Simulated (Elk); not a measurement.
Structure from Materials Project entry mp-4026 (possibly hypothetical), not relaxed further.

A run on KCrS2: DFT, AM05, all-electron APW+lo, Dirac cores, scalar-relativistic bands (Elk 11.2.3 with local patches). The input:

```
tasks
  0
  110
  115
  15

xctype
  30

rgkmax
  8.0

gmaxvr
  16.0

lmaxapw
  10

lmaxo
  7

lmaxi
  3

nrmtscf
  2.0

nempty
  8

epspot
  1e-06

epsengy
  1e-05

maxscl
  120

hmaxvr
  6.0

lradstp
  4

swidth
  0.0005

reducebf
  0.5

spinpol
  .true.

tforce
  .true.

sppath
  './'

avec
  3.44900766243 1.99128550234 13.38600365011
  -3.44900766243 1.99128550234 13.38600365011
  0.00000000000 -3.98257100468 13.38600365011

atoms
  3
  'K.in'
  1
  0.500000000000 0.500000000000 0.500000000000   0.000 0.000 0.000
  'Cr.in'
  1
  0.000000000000 0.000000000000 0.000000000000   0.000 0.000 -0.500
  'S.in'
  2
  0.726064580000 0.726064580000 0.726064580000   0.000 0.000 0.000
  0.273935420000 0.273935420000 0.273935420000   0.000 0.000 0.000

ngridk
  8 8 8
```

Sphere radii set in the species files: S 2.04, K 2.22, Cr 2.22 bohr.

Messages:

```
Error(init0): requested spin-polarised run with spin-unpolarised
 exchange-correlation functional
```

Is the run sound, and if not, why?

No result was made: Error(init0): requested spin-polarised run with spin-unpolarised exchange-correlation functional.

The Elk run behind this (4 atoms in its input) lasted 0.03 s of wall time on one thread (processor not recorded).
